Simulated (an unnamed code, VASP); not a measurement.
**MgSe in VASP and in the unnamed code**

Contents of INCAR:

```
ALGO = Normal
EDIFF = 1E-6
ENCUT = 520
GGA = PE
ISIF = 2
ISMEAR = 0
LASPH = T
LCHARG = T
LELF = T
LREAL = F
LVHAR = T
LWAVE = F
NBANDS = 11
NELM = 100
PREC = Accurate
SIGMA = 0.1
```

Contents of KPOINTS:

```
k-points
0
Gamma
  6 6 6
```

Contents of POSCAR:

```
MgSe
1.0
    0.0000000000      2.9803615164      2.9803615164
    2.9803615164      0.0000000000      2.9803615164
    2.9803615164      2.9803615164      0.0000000000
Mg Se
1 1
Direct
    0.0000000000      0.0000000000      0.0000000000
    0.7500000000      0.7500000000      0.7500000000
```

Input for the unnamed code:

```yaml
crystal:
  lattice:
    - [0.0, 2.9803615164, 2.9803615164]
    - [2.9803615164, 0.0, 2.9803615164]
    - [2.9803615164, 2.9803615164, 0.0]
  atoms:
    - { symbol: Mg, position: [0.0, 0.0, 0.0] }
    - { symbol: Se, position: [0.75, 0.75, 0.75] }
basis:
  ecutwfc: 420
kpoints:
  mp_grid: { grid: [6, 6, 6] }
hamiltonian:
  xc: pbe
scf:
  occupations: { method: gaussian, width: 0.1 }
output:
  forces: true
  stress: true
  eigenvalues: true
```

Alike in both runs: task single point; functional PBE; k mesh 6 × 6 × 6; occupations gaussian, width 0.1 eV; no spin polarisation.

|  | VASP | unnamed code |
| --- | --- | --- |
| version | VASP 6.6.1 | unnamed code |
| potentials or method | VASP PAW PBE potentials, release 64 (Mg, Se) | scalar-relativistic, plane waves, PAW |
| plane-wave cutoff (eV) | 520 | 420 |
| valence electrons in the cell | 8 | 26 |

VASP gave:

```
gap on the k mesh at the Fermi level (eV) : 2.61
least direct gap on the mesh (eV)         : 2.61
pressure (GPa)                            : 0.8
```

Estimate the unnamed code's values.

gap on the k mesh at the Fermi level (eV): 2.62; least direct gap on the mesh (eV): 2.62; pressure (GPa): 0.8.

The functional is the same, so the differences come from potentials, cutoffs and numerics. The two sets of potentials don't hold the same shells in valence.

How long it took:

|  | VASP | unnamed code |
| --- | --- | --- |
| wall time | not given | 2.4 s |
| run on | 1 core | 1 thread |
| processor | AMD EPYC 9R45 (Zen 5) | not recorded |
| launch command | `mpirun -np 1 vasp_std > vasp.out` | `dft run input.yaml --threads 1 --pin off --max-ram 1331MiB --backend cpu --events-out ev --progress --plain --runs-dir out` |

Each run was timed once on a host shared with other jobs, which can slow it. A time includes anything else that the run computed. The unnamed code was a development build.
